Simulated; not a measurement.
# Ni on a Sn site in Sn

A defect calculation: Ni on a Sn site in Sn, supercell of 32 sites.

Method: DFT PBE, scalar-relativistic, plane waves, PAW.

1 further run of the same task is left out (set aside as unsound or not needed).

**1. The structure to begin with**

The structure is cubic, space group Fd-3m (No. 227). Conventional cell: a = 6.658 Å, b = 6.658 Å, c = 6.658 Å, α = 90.00°, β = 90.00°, γ = 90.00°. Sn (site symmetry -43m) has 4 Sn at 2.88 Å as nearest neighbours.

Structure file:

```cif
data_structure
_symmetry_space_group_name_H-M 'P 1'
_symmetry_Int_Tables_number 1
_cell_length_a 4.7081
_cell_length_b 4.7081
_cell_length_c 4.7081
_cell_angle_alpha 60.000
_cell_angle_beta 60.000
_cell_angle_gamma 60.000
_cell_volume 73.79
loop_
_atom_site_label
_atom_site_type_symbol
_atom_site_fract_x
_atom_site_fract_y
_atom_site_fract_z
_atom_site_occupancy
Sn1 Sn 0.00000 0.00000 0.00000 1
Sn2 Sn 0.25000 0.25000 0.25000 1
```

It goes back to an entry of the Materials Project.

This cell was relaxed beforehand with the same method: volume 36.90 Å³/atom, gap on the mesh none (metal).

**2. Host supercell without the defect**

input.yaml

```yaml
crystal:
  lattice:
    - [6.6582117819, -6.6582117819, -6.6582117819]
    - [-6.6582117819, -6.6582117819, 6.6582117819]
    - [-6.6582117819, 6.6582117819, -6.6582117819]
  atoms:
    - { symbol: Sn, position: [0.75, 0.0, 0.25] }
    - { symbol: Sn, position: [0.75, 0.25, 1.0] }
    - { symbol: Sn, position: [0.75, 0.5, 0.75] }
    - { symbol: Sn, position: [0.5, 0.0, 0.5] }
    - { symbol: Sn, position: [0.75, 0.75, 0.5] }
    - { symbol: Sn, position: [0.5, 0.25, 0.25] }
    - { symbol: Sn, position: [0.5, 0.5, 0.0] }
    - { symbol: Sn, position: [0.25, 0.0, 0.75] }
    - { symbol: Sn, position: [0.5, 0.75, 0.75] }
    - { symbol: Sn, position: [0.25, 0.25, 0.5] }
    - { symbol: Sn, position: [0.25, 0.5, 0.25] }
    - { symbol: Sn, position: [1.0, 1.0, 1.0] }
    - { symbol: Sn, position: [0.25, 0.75, 0.0] }
    - { symbol: Sn, position: [1.0, 0.25, 0.75] }
    - { symbol: Sn, position: [0.0, 0.5, 0.5] }
    - { symbol: Sn, position: [0.0, 0.75, 0.25] }
    - { symbol: Sn, position: [0.5, 0.75, 0.0] }
    - { symbol: Sn, position: [0.5, 0.0, 0.75] }
    - { symbol: Sn, position: [0.5, 0.25, 0.5] }
    - { symbol: Sn, position: [0.25, 0.75, 0.25] }
    - { symbol: Sn, position: [0.5, 0.5, 0.25] }
    - { symbol: Sn, position: [0.25, 0.0, 0.0] }
    - { symbol: Sn, position: [0.25, 0.25, 0.75] }
    - { symbol: Sn, position: [0.0, 0.75, 0.5] }
    - { symbol: Sn, position: [0.25, 0.5, 0.5] }
    - { symbol: Sn, position: [0.0, 0.0, 0.25] }
    - { symbol: Sn, position: [0.0, 0.25, 0.0] }
    - { symbol: Sn, position: [0.75, 0.75, 0.75] }
    - { symbol: Sn, position: [0.0, 0.5, 0.75] }
    - { symbol: Sn, position: [0.75, 0.0, 0.5] }
    - { symbol: Sn, position: [0.75, 0.25, 0.25] }
    - { symbol: Sn, position: [0.75, 0.5, 0.0] }
basis:
  ecutwfc: 420
  xc_grid: 2
kpoints:
  mp_grid: { grid: [3, 3, 3], shift: [0.0, 0.0, 0.0] }
hamiltonian:
  xc: pbe
scf:
  occupations: { method: gaussian, width: 0.1 }
output:
  forces: true
  stress: true
  eigenvalues: true
```

The run is started by

```
dft run input.yaml --threads 4 --pin off --max-ram 10240MiB --backend cpu --events-out ev --progress --plain --runs-dir out
```

Further runs follow: relaxing the defect.

What does the calculation give? Wanted: formation energy, neutral; moment, neutral; nearest atoms after relaxation, one image of each, neutral.

**Answer**, as computed:

| quantity | value |
| --- | --- |
| formation energy, neutral | 1.30 eV |
| moment, neutral | 0.00 μB |
| nearest atoms after relaxation, one image of each, neutral | 4 Sn at 2.51 Å |

What this shows: The neutral defect costs 1.30 eV against the elements. The neutral defect adds no moment in this cell, where a carrier can spread over band states. A cell of 32 sites leaves finite-size errors of tenths of an eV, or more where the defect fills or empties host bands. A distortion of lower symmetry was not tried. Starting moments were lost in some runs.

Wall times with 32 atoms in the input, where recorded: PBE single point, 19 s; PBE relaxation, 11 min. They ran on 4 threads of Arm Neoverse V2. Each time covers all that its run computed. The machines were shared with other jobs. The program was a development build.
